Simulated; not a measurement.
# NbPS: a S atom hops into a vacancy

Aim: the barrier for S22 to jump 3.01 Å into the empty S site beside it, in a 2×2×1 supercell of NbPS with one S atom removed. The band relaxes its own ends first.

Program: an electronic-structure code. Level of theory: DFT PBE, plane waves, PAW, scalar-relativistic, no spin polarisation. These are calculated values, not measurements.

### Step 1. The starting structure

The cell holds 23 atoms (Nb8P8S7): a = 9.384 Å, b = 6.828 Å, c = 6.573 Å, α = 74.95°, β = 110.91°, γ = 90.00°.

The empty site lies at (5.11, 3.40, 2.33) Å, and S22 starts at (6.83, 2.51, 4.64) Å. All atoms were shaken by about 0.02 Å to break the symmetry.

The coordinates stand in the first input below.

### Step 2. The band

crystal.atoms is the first end and neb.final_atoms the second, which differs in S22 alone.

Input file input.yaml:

```yaml
crystal:
  lattice:
    - [0.0, 0.0, 9.383504]
    - [6.827616, 0.0, 0.0]
    - [1.706904, 5.898203, -2.345876]
  atoms:
    - { symbol: Nb, position: [0.30802325, 0.43666833, 0.2374206] }
    - { symbol: Nb, position: [0.18484211, 0.06452407, 0.74750558] }
    - { symbol: P, position: [0.11333901, 0.24492416, -0.00158378] }
    - { symbol: P, position: [0.38589003, 0.25162181, 0.00709716] }
    - { symbol: S, position: [0.10987082, 0.39484604, 0.43061346] }
    - { symbol: S, position: [0.39602746, 0.10099576, 0.58039958] }
    - { symbol: Nb, position: [0.31367426, 0.93758709, 0.24063971] }
    - { symbol: Nb, position: [0.18881223, 0.56214702, 0.75526625] }
    - { symbol: P, position: [0.11486852, 0.75197256, -0.00177058] }
    - { symbol: P, position: [0.37915788, 0.7519159, -0.00025553] }
    - { symbol: S, position: [0.10397397, 0.89332782, 0.42690252] }
    - { symbol: Nb, position: [0.8132672, 0.43656278, 0.24499791] }
    - { symbol: Nb, position: [0.69152594, 0.06052761, 0.75618519] }
    - { symbol: P, position: [0.62015648, 0.24113389, -9.162e-05] }
    - { symbol: P, position: [0.88531308, 0.24797662, 0.00482685] }
    - { symbol: S, position: [0.60478013, 0.39303313, 0.41963365] }
    - { symbol: S, position: [0.89627844, 0.10767283, 0.57330066] }
    - { symbol: Nb, position: [0.80561125, 0.9435703, 0.24230783] }
    - { symbol: Nb, position: [0.68900128, 0.55843163, 0.75189457] }
    - { symbol: P, position: [0.61398446, 0.74887665, -0.00522233] }
    - { symbol: P, position: [0.88108969, 0.74483213, 0.00639332] }
    - { symbol: S, position: [0.60091472, 0.89379502, 0.42564246] }
    - { symbol: S, position: [0.90076613, 0.60312615, 0.57869181] }
kpoints:
  mp_grid: { grid: [2, 2, 3] }
magnetization:
  spin_polarized: false
scf:
  occupations: { method: gaussian, width: 0.1 }
hamiltonian:
  pseudopotentials: { kind: paw }
  xc: pbe
basis:
  ecutwfc: 420
neb:
  images: 5
  relax_end_points: true
  climbing: true
  f_tol: 0.05
  max_iterations: 40
  order_check: false
  final_atoms:
    - { symbol: Nb, position: [0.30802325, 0.43666833, 0.2374206] }
    - { symbol: Nb, position: [0.18484211, 0.06452407, 0.74750558] }
    - { symbol: P, position: [0.11333901, 0.24492416, -0.00158378] }
    - { symbol: P, position: [0.38589003, 0.25162181, 0.00709716] }
    - { symbol: S, position: [0.10987082, 0.39484604, 0.43061346] }
    - { symbol: S, position: [0.39602746, 0.10099576, 0.58039958] }
    - { symbol: Nb, position: [0.31367426, 0.93758709, 0.24063971] }
    - { symbol: Nb, position: [0.18881223, 0.56214702, 0.75526625] }
    - { symbol: P, position: [0.11486852, 0.75197256, -0.00177058] }
    - { symbol: P, position: [0.37915788, 0.7519159, -0.00025553] }
    - { symbol: S, position: [0.10397397, 0.89332782, 0.42690252] }
    - { symbol: Nb, position: [0.8132672, 0.43656278, 0.24499791] }
    - { symbol: Nb, position: [0.69152594, 0.06052761, 0.75618519] }
    - { symbol: P, position: [0.62015648, 0.24113389, -9.162e-05] }
    - { symbol: P, position: [0.88531308, 0.24797662, 0.00482685] }
    - { symbol: S, position: [0.60478013, 0.39303313, 0.41963365] }
    - { symbol: S, position: [0.89627844, 0.10767283, 0.57330066] }
    - { symbol: Nb, position: [0.80561125, 0.9435703, 0.24230783] }
    - { symbol: Nb, position: [0.68900128, 0.55843163, 0.75189457] }
    - { symbol: P, position: [0.61398446, 0.74887665, -0.00522233] }
    - { symbol: P, position: [0.88108969, 0.74483213, 0.00639332] }
    - { symbol: S, position: [0.39263882, 0.6038806, 0.57595506] }
    - { symbol: S, position: [0.90076613, 0.60312615, 0.57869181] }
```

Started as:

```bash
> dft run input.yaml --threads 4 --pin off --max-ram 8192MiB --backend cpu --events-out ev --progress --plain --runs-dir out
```

Standard output (excerpt; [...] marks lines left out):

```text
Warning: neb: disabling space-group detection — the band's intermediate images generally break the endpoint symmetry, so no spatial operation reduces the k-mesh or symmetrises the density, except that a semilocal band can use its path's symmetry ahead of convergence; time reversal is [...]
Warning: RAYON_NUM_THREADS=4 ignored (pool sized by the plan → 4); use --threads N
[...]
Pseudopotentials: kind: paw
Pseudopotential: Nb, paw, valence charge 13, recommended cutoff 420 eV (normal), Nb.paw
Pseudopotential: P, paw, valence charge 5, recommended cutoff 420 eV (normal), P.paw
Pseudopotential: S, paw, valence charge 6, recommended cutoff 420 eV (normal), S.paw
Functional definition: PBE
[...]
parallel-image band execution: 2 concurrent image workers
NEB image 0
Crystal: 23 atoms, lattice volume = 377.880 Å³
Basis set: ecut = 420 eV, 7399 PW (Γ), exchange–correlation on 128×96×90 points (8 copies of the dense FFT grid, shifted against one another)
Bands: 116, of which v1, the nominal top of the filled ones, is band 93 counted from 1 (92 counted from 0)
Symmetry: 1 space group operations
k-points: 8 of 12 (time reversal used)
[...]
SCF iter   1: F=—  HF=-48796.141858 eV  |F-HF|=—  |Δ(HF+E_count)|=         —  Δρ=7.36e-3  dr2=3.17e-1  ethr=1.77e-3  ⟨swp⟩=6.4  Hψ=3982  notcnv=0
[...]
NSCF: frozen V_eff on 8 k-points
NEB image 6
[...]
NSCF: frozen V_eff on 8 k-points
NEB end point (image 0): max|allowed force component| = 1.166e0 eV/Å (the criterion of neb.relax_end_points is 1.000e-2)
NEB end point (image 6): max|allowed force component| = 1.388e0 eV/Å (the criterion of neb.relax_end_points is 1.000e-2)
NEB image 0, for its relaxation
[...]
NEB image 0, for its relaxation
[...]
NEB image 0, for its relaxation
[...]
NEB image 0, for its relaxation
[...]
NEB image 0, for its relaxation
SCF iter   1: F=—  HF=-48796.717318 eV  |F-HF|=—  |Δ(HF+E_count)|=         —  Δρ=1.34e-3  dr2=1.14e-2  ethr=2.82e-5  ⟨swp⟩=4.8  Hψ=2216  notcnv=0  defer=71
```

### Step 3. The output, continued

Output, continued (excerpt; [...] marks lines left out):

```text
[...]
SCF iter   2: F=—  HF=-48796.716206 eV  |F-HF|=—  |Δ(HF+E_count)|=   1.11e-3  Δρ=7.62e-4  dr2=4.08e-3  ethr=6.12e-6  ⟨swp⟩=1.1  Hψ=1075  notcnv=0  defer=68
[...]
NEB image 0, for its relaxation
[...]
NEB image 0, for its relaxation
[...]
NEB image 0
[...]
NSCF: frozen V_eff on 8 k-points
NEB end point (image 0): relaxed in 47 SCF iterations, 0.586496 eV lower, largest move of an atom 0.117 Å; not tested for a saddle point
NEB image 6, for its relaxation
[...]
NEB image 6, for its relaxation
[...]
NEB image 6, for its relaxation
[...]
NEB image 6, for its relaxation
[...]
NEB image 6, for its relaxation
[...]
NEB image 6, for its relaxation
[...]
NEB image 6, for its relaxation
[...]
NEB image 6, for its relaxation
SCF iter   1: F=—  HF=-48796.717618 eV  |F-HF|=—  |Δ(HF+E_count)|=         —  Δρ=8.50e-5  dr2=4.56e-5  ethr=3.64e-7  ⟨swp⟩=4.1  Hψ=2072  notcnv=0  defer=109
```

### Step 4. The log goes on

Output, continued (excerpt; [...] marks lines left out):

```text
[...]
SCF iter   2: F=—  HF=-48796.717353 eV  |F-HF|=—  |Δ(HF+E_count)|=   2.65e-4  Δρ=4.79e-5  dr2=1.48e-5  ethr=2.45e-8  ⟨swp⟩=1.0  Hψ=1072  notcnv=0  defer=109
[...]
NEB image 6
[...]
NSCF: frozen V_eff on 8 k-points
NEB end point (image 6): relaxed in 55 SCF iterations, 0.759662 eV lower, largest move of an atom 0.174 Å; not tested for a saddle point
NEB image 1
[...]
NEB image 2
[...]
NEB image 3
[...]
NEB image 4
[...]
NEB image 5
[...]
SCF iter   8: F=-48795.908488 eV  HF=-48795.908488 eV  |F-HF|=2.31e-8  |Δ(HF+E_count)|=   2.26e-7  Δρ=3.43e-6  dr2=9.04e-8  ethr=5.38e-11  ⟨swp⟩=3.0  Hψ=3462  notcnv=0
[...]
NEB iter   1: max|band force component| = 2.602e0 eV/Å  barrier→ = 2.7424 eV  barrier← = 2.7424 eV  Δτ_max = 0.1690 Å  (70 SCF iters)
[...]
    - { symbol: Nb, position: [0.6818886622190208, 0.04868487378822292, 0.7550632632497348] }
    - { symbol: P, position: [0.6188963457325006, 0.2368322637528015, 0.005208808276434174] }
    - { symbol: P, position: [0.8868728720275192, 0.23425219248056872, 0.007601575171235002] }
    - { symbol: S, position: [0.6090467051409707, 0.37532885985457753, 0.42838734953093177] }
    - { symbol: S, position: [0.8867733041680126, 0.09300419949422548, 0.5774436162991232] }
    - { symbol: Nb, position: [0.8269392754900466, 0.9307169174770918, 0.2522329702770098] }
    - { symbol: Nb, position: [0.7077539201171722, 0.5456938998249979, 0.7764088281008802] }
    - { symbol: P, position: [0.6224054523181032, 0.7477762572346579, 0.021382386775833987] }
    - { symbol: P, position: [0.8836332818007175, 0.746205572347811, 0.002190886269410708] }
    - { symbol: S, position: [0.4998700349500772, 0.7489188939806087, 0.4998243243872643] }
    - { symbol: S, position: [0.8863619589025793, 0.6085109343155966, 0.5692412799941036] }
```

Run time: 4.8 min. Hardware: 4 threads of Intel Xeon Platinum 8259CL at 2.50GHz (Skylake/Cascade Lake), shared host; peak memory 2.1 GiB.

### Step 5. Images and barrier

Images 0 and 6 are the ends. Energies count from image 0; the path length is the program's own measure over all atoms.

| image | path (Å) | energy (eV) | S22 x y z (Å) | band force (eV/Å) |
| --- | --- | --- | --- | --- |
| 0 | 0.000 | 0.0000 | 6.78 2.50 4.63 | - |
| 1 | 0.526 | 0.5143 | 6.56 2.67 4.30 | 0.018 |
| 2 | 1.053 | 1.4106 | 6.30 2.85 3.90 | 0.047 |
| 3* | 1.579 | 1.8407 | 5.97 2.95 3.52 | 0.013 |
| 4 | 2.105 | 1.4108 | 5.63 3.05 3.13 | 0.047 |
| 5 | 2.631 | 0.5148 | 5.37 3.22 2.73 | 0.018 |
| 6 | 3.157 | 0.0000 | 5.15 3.40 2.41 | - |

The star marks the climbing image.

image, energy (eV) and a bar:
```
        0      0.000 
        1      0.514 ########
        2      1.411 #######################
        3      1.841 ##############################
        4      1.411 #######################
        5      0.515 ########
        6      0.000
```

How the highest energy settled:

| iteration | highest image above image 0 (eV) | largest band force (eV/Å) |
| --- | --- | --- |
| 1 | 2.7424 | 2.602 |
| 2 | 1.9432 | 0.490 |
| 3 | 1.8505 | 0.151 |
| 4 | 1.8414 | 0.056 |
| 5 | 1.8407 | 0.047 |

The band as a trajectory file:

```xyz
23
Lattice="0.000 0.000 9.384 6.828 0.000 0.000 1.707 5.898 -2.346" Properties=species:S:1:pos:R:3 pbc="T T T" image=0 dE=0.0000
Nb    3.380    1.450    2.379
Nb    1.675    4.411   -0.016
P     1.695    0.020    1.096
P     1.737   -0.060    3.591
S     3.447    2.538    0.065
S     1.688    3.415    2.343
Nb    6.852    1.432    2.351
Nb    5.141    4.449   -0.116
P     5.118    0.076    1.111
P     5.083   -0.021    3.575
S     6.782    2.526    0.059
Nb    3.431    1.483    6.990
Nb    1.687    4.414    4.695
P     1.737   -0.057    5.802
P     1.702    0.046    8.273
S     3.451    2.536    4.634
S     1.685    3.383    7.033
Nb    6.788    1.465    7.035
Nb    5.129    4.458    4.810
P     5.069   -0.074    5.788
P     5.111    0.021    8.287
S     6.783    2.499    4.631
S     5.125    3.361    7.037
23
Lattice="0.000 0.000 9.384 6.828 0.000 0.000 1.707 5.898 -2.346" Properties=species:S:1:pos:R:3 pbc="T T T" image=1 dE=0.5143
Nb    3.422    1.426    2.382
Nb    1.720    4.384   -0.014
P     1.750   -0.024    1.099
P     1.759   -0.063    3.595
S     3.479    2.506    0.072
S     1.763    3.379    2.311
Nb    6.874    1.377    2.273
Nb    5.160    4.412   -0.095
P     5.131    0.018    1.114
P     5.108   -0.069    3.578
S     6.807    2.516    0.054
Nb    3.403    1.520    7.002
Nb    1.609    4.413    4.633
P     1.664   -0.007    5.810
P     1.646    0.057    8.296
S     3.384    2.549    4.651
S     1.634    3.390    6.994
Nb    6.760    1.479    7.099
Nb    5.084    4.550    4.811
P     5.079    0.033    5.785
P     5.094    0.023    8.297
S     6.561    2.673    4.303
S     5.118    3.375    7.017
23
Lattice="0.000 0.000 9.384 6.828 0.000 0.000 1.707 5.898 -2.346" Properties=species:S:1:pos:R:3 pbc="T T T" image=2 dE=1.4106
Nb    3.448    1.430    2.385
Nb    1.733    4.374   -0.005
P     1.773   -0.042    1.090
P     1.766   -0.053    3.591
S     3.483    2.497    0.069
S     1.808    3.370    2.302
Nb    6.878    1.337    2.233
Nb    5.160    4.406   -0.105
P     5.127   -0.004    1.106
P     5.096   -0.102    3.587
S     6.809    2.527    0.059
Nb    3.374    1.528    7.016
Nb    1.583    4.414    4.609
P     1.636    0.005    5.804
P     1.623    0.055    8.311
S     3.334    2.536    4.674
S     1.618    3.394    6.974
Nb    6.774    1.475    7.159
Nb    5.061    4.584    4.830
P     5.117    0.103    5.785
P     5.096    0.018    8.299
S     6.301    2.850    3.905
S     5.126    3.362    7.003
23
Lattice="0.000 0.000 9.384 6.828 0.000 0.000 1.707 5.898 -2.346" Properties=species:S:1:pos:R:3 pbc="T T T" image=3 dE=1.8407
Nb    3.484    1.443    2.409
Nb    1.744    4.370    0.010
P     1.786   -0.047    1.078
P     1.773   -0.033    3.587
S     3.485    2.490    0.070
S     1.812    3.369    2.326
Nb    6.882    1.317    2.216
Nb    5.148    4.408   -0.132
P     5.127   -0.015    1.095
P     5.084   -0.128    3.592
S     6.807    2.539    0.054
Nb    3.361    1.526    7.026
Nb    1.621    4.454    4.627
P     1.626    0.031    5.795
P     1.612    0.045    8.304
S     3.294    2.527    4.710
S     1.621    3.406    6.966
Nb    6.785    1.488    7.168
Nb    5.051    4.579    4.820
P     5.142    0.126    5.790
P     5.099    0.013    8.286
S     5.966    2.948    3.518
S     5.126    3.358    6.982
23
Lattice="0.000 0.000 9.384 6.828 0.000 0.000 1.707 5.898 -2.346" Properties=species:S:1:pos:R:3 pbc="T T T" image=4 dE=1.4108
Nb    3.522    1.482    2.427
Nb    1.731    4.368    0.020
P     1.775   -0.057    1.071
P     1.762   -0.007    3.578
S     3.488    2.502    0.062
S     1.771    3.360    2.362
Nb    6.872    1.312    2.206
Nb    5.159    4.421   -0.123
P     5.130   -0.020    1.083
P     5.109   -0.105    3.597
S     6.807    2.534    0.033
Nb    3.373    1.522    7.041
Nb    1.658    4.467    4.651
P     1.632    0.051    5.791
P     1.625    0.040    8.292
S     3.298    2.526    4.734
S     1.622    3.399    6.967
Nb    6.773    1.490    7.141
Nb    5.055    4.559    4.803
P     5.130    0.100    5.795
P     5.099    0.002    8.276
S     5.632    3.047    3.132
S     5.124    3.369    6.977
23
Lattice="0.000 0.000 9.384 6.828 0.000 0.000 1.707 5.898 -2.346" Properties=species:S:1:pos:R:3 pbc="T T T" image=5 dE=0.5148
Nb    3.497    1.483    2.403
Nb    1.703    4.376    0.034
P     1.752   -0.059    1.086
P     1.735    0.004    3.572
S     3.471    2.506    0.042
S     1.721    3.347    2.385
Nb    6.849    1.346    2.225
Nb    5.173    4.417   -0.063
P     5.132   -0.026    1.085
P     5.147   -0.035    3.597
S     6.815    2.521    0.019
Nb    3.386    1.512    7.050
Nb    1.684    4.470    4.654
P     1.639    0.061    5.786
P     1.649    0.022    8.282
S     3.342    2.517    4.725
S     1.626    3.390    6.964
Nb    6.773    1.484    7.131
Nb    5.059    4.519    4.763
P     5.118    0.067    5.804
P     5.095   -0.020    8.268
S     5.372    3.223    2.733
S     5.126    3.380    6.982
23
Lattice="0.000 0.000 9.384 6.828 0.000 0.000 1.707 5.898 -2.346" Properties=species:S:1:pos:R:3 pbc="T T T" image=6 dE=0.0000
Nb    3.419    1.482    2.341
Nb    1.673    4.413    0.046
P     1.696   -0.047    1.109
P     1.662    0.053    3.580
S     3.421    2.513    0.003
S     1.654    3.360    2.402
Nb    6.803    1.438    2.227
Nb    5.145    4.431    0.001
P     5.114   -0.023    1.095
P     5.157    0.073    3.594
S     6.808    2.535    0.000
Nb    3.431    1.485    7.052
Nb    1.725    4.446    4.657
P     1.662    0.059    5.791
P     1.703   -0.022    8.286
S     3.418    2.481    4.693
S     1.658    3.358    6.970
Nb    6.792    1.448    7.152
Nb    5.080    4.464    4.685
P     5.143    0.018    5.807
P     5.108   -0.077    8.271
S     5.151    3.397    2.406
S     5.151    3.370    6.977
```

### Step 6. Summary of results

```
                    quantity                                                                   value
      relaxation of the ends  0.586 eV lower, moves up to 0.12 Å; 0.760 eV lower, moves up to 0.17 Å
            barrier forwards                                                                 1.84 eV
           barrier backwards                                                                 1.84 eV
second end relative to first                                                                0.000 eV
               highest image                                                   3 of 0 to 6, climbing
             band iterations                                                                       5
```

What this shows: The barrier from the first end is 1.84 eV, 71 times kT at 300 K; with a typical attempt rate of 10^13 per second that is roughly 10^-18 events a second. The ends differ by 1 meV at most. The input switches the test of curvatures off, so the top was not shown to be a first-order saddle. The cell of 23 atoms is small, so the barrier is not converged with size. The k-mesh is coarse for this cell.
